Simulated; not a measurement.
Wanted: the native input for a run.

```yaml
Task: relaxation of cell and atoms
Functional: PBEsol
Potentials_or_basis: built-in PAW
Cutoff: "420 eV (not typed: the program's choice for these potentials)"
k_mesh: 8 × 8 × 4
Occupations: fermi-dirac, width 0.05 eV
Spin: no spin polarisation
```

HfTe2:

```
CELL_PARAMETERS angstrom
3.99240 0.00000 0.00000
-1.99620 3.45752 0.00000
0.00000 0.00000 7.03236
ATOMIC_POSITIONS crystal
Hf 0.00000 0.00000 0.00000
Te 0.66667 0.33333 0.75270
Te 0.33333 0.66667 0.24730
```

The cell is a database's computed one.

These files were run (other wordings do the same):

input.yaml

```yaml
crystal:
  lattice:
    - [3.9924001523, 0.0, 0.0]
    - [-1.9962000762, 3.457519954, 0.0]
    - [0.0, 0.0, 7.03236271]
  atoms:
    - { symbol: Hf, position: [0.0, 0.0, 0.0] }
    - { symbol: Te, position: [0.6666666667, 0.3333333333, 0.75269935] }
    - { symbol: Te, position: [0.3333333333, 0.6666666667, 0.24730065] }
hamiltonian:
  xc: pbesol
  pseudopotentials: { kind: paw }
kpoints:
  mp_grid: { grid: [8, 8, 4] }
scf:
  occupations: { method: fermi_dirac, width: 0.05 }
output:
  forces: true
  stress: true
relax:
  f_tol: 0.01
  max_steps: 40
  cell: { stress_tol: 0.05 }
```

Potentials or basis: built-in PAW.

Command:

```bash
$ dft run input.yaml --threads 2 --pin off --max-ram 5120MiB --backend cpu --events-out ev --progress --plain --runs-dir out
```

It gave:

```yaml
Relaxed_volume: 28.67 Å³/atom
Relaxed_cell: a = 3.882 Å, b = 3.882 Å, c = 6.590 Å, α = 90.00°, β = 90.00°, γ = 120.00°
Space_group_after_relaxing_to_0.05_Å: P-3m1 (No. 164)
Energy_gained_by_relaxing: 24.1 meV/atom
Ionic_steps: 7
Pressure_after_relaxing: 0.0 GPa
```

Caveat: the plane-wave basis is chosen anew once the cell has moved, so the energies of steps on either side of that aren't comparable; this functional lacks dispersion, which binds the layers, so the pressure and a relaxed spacing across them are unreliable; the PAW data sets come from PBE, with cores solved anew for the run's functional, which leaves a small shift of forces and pressure.

It took 22 s on 2 threads of Arm Neoverse V1, on a shared host, peak memory 0.44 GiB.
